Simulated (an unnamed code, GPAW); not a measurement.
## A script for Zn2InCuS4 (GLLB-SC)

These are simulated results from GPAW 26.7.0, not measurements. The cell began as a database structure and was relaxed with r2SCAN in plane waves (unnamed code). It may be hypothetical. All runs are without spin polarisation.

Space group I-42m (No. 121), tetragonal; conventional cell a = 5.454 Å, c = 10.956 Å, 20.37 Å³ an atom. Zn has 4 S at 2.34 Å; In has 4 S at 2.48 Å; Cu has 4 S at 2.30 Å; S has 1 Cu at 2.30 Å and 2 Zn at 2.34 Å and 1 In at 2.48 Å.

GLLB-SC is a model potential. Its fundamental gap is the Kohn-Sham gap plus a derivative discontinuity, which the script evaluates at the band edges among the listed k points. Its total energy isn't variational and serves nothing here.

run.py reads:

```python
import json
from ase import Atoms
from gpaw import GPAW, PW, FermiDirac

atoms = Atoms(['Zn', 'Zn', 'In', 'Cu', 'S', 'S', 'S', 'S'],
              cell=[[-2.72710195, 2.72710195, 5.47785077], [2.72710195, -2.72710195, 5.47785077], [2.72710195, 2.72710195, -5.47785077]],
              scaled_positions=[[0.75, 0.25, 0.5], [0.25, 0.75, 0.5], [0.5, 0.5, 0.0], [0.0, 0.0, 0.0], [0.364842968, 0.364842968, 0.472421007], [0.107578039, 0.635157032, 0.0], [0.892421961, 0.892421961, 0.527578993], [0.635157032, 0.107578039, 0.0]],
              pbc=True)
calc = GPAW(mode=PW(400), xc='GLLBSC', kpts={'size': (4, 4, 4), 'gamma': True},
            occupations=FermiDirac(0.02), maxiter=100, legacy_gpaw=True, txt='gpaw.txt')
atoms.calc = calc
res = {'energy': atoms.get_potential_energy(force_consistent=True)}
res['electrons'] = calc.get_number_of_electrons()
res['k'] = calc.get_ibz_k_points().tolist()
res['levels'] = [calc.get_eigenvalues(kpt=i).tolist() for i in range(len(res['k']))]
points = [[0.0, 0.0, 0.0], [0.0, 0.0, 0.5], [0.25, 0.25, 0.25], [0.0, 0.5, 0.0], [0.5, 0.5, -0.5], [0.311962, 0.688038, -0.311962], [-0.311962, 0.311962, 0.311962], [-0.123923, 0.123923, 0.5], [0.5, 0.5, -0.123923]]
bands = calc.fixed_density(kpts=points, symmetry='off', nbands=round(res['electrons']) // 2 + 6, convergence={'bands': -2}, txt='bands.txt')
res['points'] = [bands.get_eigenvalues(kpt=i).tolist() for i in range(len(points))]
homo, lumo = bands.get_homo_lumo()
potential = calc.hamiltonian.xc.response.calculate_discontinuity_potential(homo, lumo)
res['discontinuity'] = bands.hamiltonian.xc.response.calculate_discontinuity(potential)
json.dump(res, open('results.json', 'w'))
print('free energy (eV):', round(res['energy'], 5))
```

Command: `python run.py`.

The log gpaw.txt, trimmed of paths, versions and times, then the last line on the terminal. An iter line gives the energy in eV and the logarithms of the changes of orbitals (plane waves alone) and density (c: converged):

```
___ ___ ___ _ _ _
 |   |   |_  | | | |

 | | | | | . | | | |

 |__ |  _|___|_____|  26.7.0
 |___|_|

Input parameters:
  kpts: {gamma: True,
         size: (4, 4, 4)}
  maxiter: 100
  mode: {ecut: 400.0,
         name: pw}
  occupations: {fixmagmom: False,
                name: fermi-dirac,
                width: 0.02}
  xc: GLLBSC

System changes: positions, numbers, cell, pbc, initial_charges, initial_magmoms

Initialize ...

species:
  Zn:
    name:    Zinc
    Z:       30.0
    valence: 12
    core:    18
    charge:  0.0  # [|e|]
    compensation charges:
      type: gauss
      rc: 0.37  # [Å]
      lmax: 2
    cutoffs:
      filter: 2.14  # [Å]
      core: 2.23  # [Å]
    projectors
    | kind |    occ | energy [eV] | rcut [Å] |

    |------|--------|-------------|----------|

    |   4s |  2.000 |      -8.797 |    1.286 |

    |   4p |  0.000 |      -3.452 |    1.270 |

    |   3d | 10.000 |     -13.837 |    1.180 |

    |    s |        |      18.415 |    1.286 |

    |    p |        |      23.759 |    1.270 |

    |    d |        |      13.374 |    1.180 |

    Using partial waves for Zn as LCAO basis

  In:
    name:    Indium
    Z:       49.0
    valence: 13
    core:    36
    charge:  0.0  # [|e|]
    compensation charges:
      type: gauss
      rc: 0.36  # [Å]
      lmax: 2
    cutoffs:
      filter: 2.09  # [Å]
      core: 2.48  # [Å]
    projectors
    | kind |    occ | energy [eV] | rcut [Å] |

    |------|--------|-------------|----------|

    |   5s |  2.000 |      -8.515 |    1.185 |

    |   5p |  1.000 |      -2.998 |    1.244 |

    |   4d | 10.000 |     -19.723 |    1.148 |

    |    s |        |      18.697 |    1.185 |

    |    p |        |      24.213 |    1.244 |

    |    d |        |       7.489 |    1.148 |

    Using partial waves for In as LCAO basis

  Cu:
    name:    Copper
    Z:       29.0
    valence: 11
    core:    18
    charge:  0.0  # [|e|]
    compensation charges:
      type: gauss
      rc: 0.33  # [Å]
      lmax: 2
    cutoffs:
      filter: 2.06  # [Å]
      core: 2.38  # [Å]
    projectors
    | kind |    occ | energy [eV] | rcut [Å] |

    |------|--------|-------------|----------|

    |   4s |  1.000 |      -7.104 |    1.164 |

    |   4p |  0.000 |      -2.358 |    1.164 |

    |   3d | 10.000 |      -8.481 |    1.058 |

    |    s |        |      20.107 |    1.164 |

    |    p |        |      24.854 |    1.164 |

    |    d |        |      18.730 |    1.058 |

    Using partial waves for Cu as LCAO basis

  S:
    name:    Sulfur
    Z:       16.0
    valence: 6
    core:    10
    charge:  0.0  # [|e|]
    compensation charges:
      type: gauss
      rc: 0.24  # [Å]
      lmax: 2
    cutoffs:
      filter: 1.77  # [Å]
      core: 1.66  # [Å]
    projectors
    | kind |    occ | energy [eV] | rcut [Å] |

    |------|--------|-------------|----------|

    |   3s |  2.000 |     -20.260 |    0.974 |

    |   3p |  4.000 |     -10.120 |    0.979 |

    |    s |        |       6.952 |    0.974 |

    |    p |        |      17.091 |    0.979 |

    |    d |        |       0.000 |    0.900 |

    Using partial waves for S as LCAO basis

Reference energy: -345889.482490  # eV
[... 22 lines left out ...]
13 k-points in the irreducible part of the Brillouin zone
       k-points in crystal coordinates                weights
   0:     0.00000000    0.00000000    0.00000000          1/64
   1:     0.25000000   -0.25000000    0.00000000          4/64
   2:     0.25000000   -0.25000000    0.25000000          4/64
   3:     0.25000000    0.00000000    0.00000000          8/64
   4:     0.25000000    0.25000000   -0.25000000          2/64
   5:     0.25000000    0.25000000    0.25000000          2/64
   6:     0.50000000    0.00000000    0.25000000          8/64
   7:     0.50000000    0.00000000    0.50000000          4/64
   8:     0.50000000    0.25000000    0.25000000         16/64
   9:     0.50000000    0.25000000    0.50000000          8/64
          ...
  12:     0.50000000    0.50000000    0.50000000          1/64

Wave functions: Plane wave expansion
  Cutoff energy: 400.000 eV
  Number of coefficients (min, max): 2937, 3000
  Pulay-stress correction: 0.000000 eV/Ang^3 (de/decut=0.000000)
  Using FFTW library
  ScaLapack parameters: grid=1x1, blocksize=None
  Wavefunction extrapolation:
    Improved wavefunction reuse through dual PAW basis

Occupation numbers: Fermi-Dirac:
  width: 0.0200  # eV

Eigensolver
   Davidson(niter=2)

Densities:
  Coarse grid: 32*32*32 grid
  Fine grid: 64*64*64 grid
  Total Charge: 0.000000

Density mixing:
  Method: separate
  Backend: msr1
  Linear mixing parameter: 0.05
  old densities: 10
  Width of damping distribution: 1.1
  Damping of long wavelength oscillations: 20

Hamiltonian:
  XC and Coulomb potentials evaluated on a 64*64*64 grid
  Using the GLLBSC Exchange-Correlation functional
  External potential:
    NoExternalPotential

XC parameters: GLLBSC functional being used consists of
  -----------------------------------------------------------------------
  | Weight | Module     | Description                                   |

  -----------------------------------------------------------------------
  |  1.000 | SCREENING  | GGA_X_PBE_SOL with 2 nearest neighbor stencil |

  |  1.000 | RESPONSE   | eps=0.0500 eV                                 |

  |  1.000 | XC         | GGA_C_PBE_SOL with 2 nearest neighbor stencil |

  -----------------------------------------------------------------------

Total number of cores used: 1

Number of atoms: 8
Number of atomic orbitals: 52
Number of bands in calculation: 48
Number of valence electrons: 72
Bands to converge: occupied

... initialized

Initializing position-dependent things.

Density initialized from atomic densities
Creating initial wave functions:
  48 bands from LCAO basis set
Positions:
   0 Zn    -0.000000    2.727102    2.738925    ( 0.0000,  0.0000,  0.0000)
   1 Zn     2.727102    0.000000    2.738925    ( 0.0000,  0.0000,  0.0000)
   2 In     0.000000    0.000000    5.477851    ( 0.0000,  0.0000,  0.0000)
   3 Cu     0.000000    0.000000    0.000000    ( 0.0000,  0.0000,  0.0000)
   4 S      1.288340    1.288340    1.409259    ( 0.0000,  0.0000,  0.0000)
   5 S      1.438762   -1.438762    4.068592    ( 0.0000,  0.0000,  0.0000)
   6 S      1.438762    1.438762    6.887110    ( 0.0000,  0.0000,  0.0000)
   7 S     -1.438762    1.438762    4.068592    ( 0.0000,  0.0000,  0.0000)

Unit cell:
           periodic     x           y           z      points  spacing
  1. axis:    yes   -2.727102    2.727102    5.477851    32     0.1526
  2. axis:    yes    2.727102   -2.727102    5.477851    32     0.1526
  3. axis:    yes    2.727102    2.727102   -5.477851    32     0.1205

  Lengths:   6.699330   6.699330   6.699330
  Angles:  131.958073 131.958073  70.295254

Effective grid spacing dv^(1/3) = 0.1707

iter:   1   -36.379921
iter:   2   -35.026935   -0.85  -1.17
iter:   3   -34.554638   -0.86  -1.17
iter:   4   -33.551297   -0.63  -1.39
iter:   5   -32.380448   -1.31  -1.45
iter:   6   -31.946350   -2.70  -1.47
iter:   7   -31.957608   -1.52  -1.53
iter:   8   -31.688737   -1.41  -1.73
iter:   9   -31.713483   -2.67  -1.94
iter:  10   -31.742603   -3.10  -2.03
iter:  11   -31.868553   -3.68  -2.14
iter:  12   -31.983157   -3.46  -2.42
iter:  13   -31.988467   -4.59  -2.90
iter:  14   -31.987623c  -5.23  -2.91
iter:  15   -31.985810c  -5.73  -3.08
iter:  16   -31.988188c  -5.57  -3.38
iter:  17   -31.991868c  -6.61  -4.09c
iter:  18   -31.993558c  -6.23  -4.26c
iter:  19   -31.992380c  -6.77  -4.32c
iter:  20   -31.992934c  -7.26  -4.71c
iter:  21   -31.992701c  -7.59c -4.58c

Converged after 21 iterations.

Energy contributions relative to reference atoms: (reference = -345889.482490)

Kinetic:       +141.845706
Potential:     -130.357796
External:        +0.000000
XC:             -44.960569
Entropy (-ST):   -0.000000
Local:           +1.479958
SIC:             +0.000000
--------------------------
Free energy:    -31.992701
Extrapolated:   -31.992701

GLLBSC response reference energy: 3.35797 eV (from HOMO)

Showing only first 2 kpts
 Kpt  Band  Eigenvalues  Occupancy
  0    34      3.35815    2.00000
  0    35      3.35818    2.00000
  0    36      4.87645    0.00000
  0    37      6.59069    0.00000

  1    34      2.71448    2.00000
  1    35      3.21867    2.00000
  1    36      6.18747    0.00000
  1    37      7.11166    0.00000

Fermi level: 4.49426

Gap: 1.518 eV
Transition (v -> c):
  (s=0, k=0, n=35, [0.00, 0.00, 0.00]) -> (s=0, k=0, n=36, [0.00, 0.00, 0.00])
No difference between direct/indirect transitions

free energy (eV): -31.9927
```

The gap in the log is over the mesh alone; results.json adds the listed points. GLLB-SC gives a gap of 2.15 eV (1.518 eV Kohn-Sham over the listed points plus 0.628 eV discontinuity). On the same cell, plane-wave PBE (unnamed code, 6×6×6 k points and the special points) gives a gap of 0.82 eV and r2SCAN a gap of 1.19 eV; on shared hosts these took about 54 and 120 core-seconds on the 8-atom cell. Semilocal gaps usually lie below measured ones.

The runs are scalar-relativistic, without spin-orbit coupling.
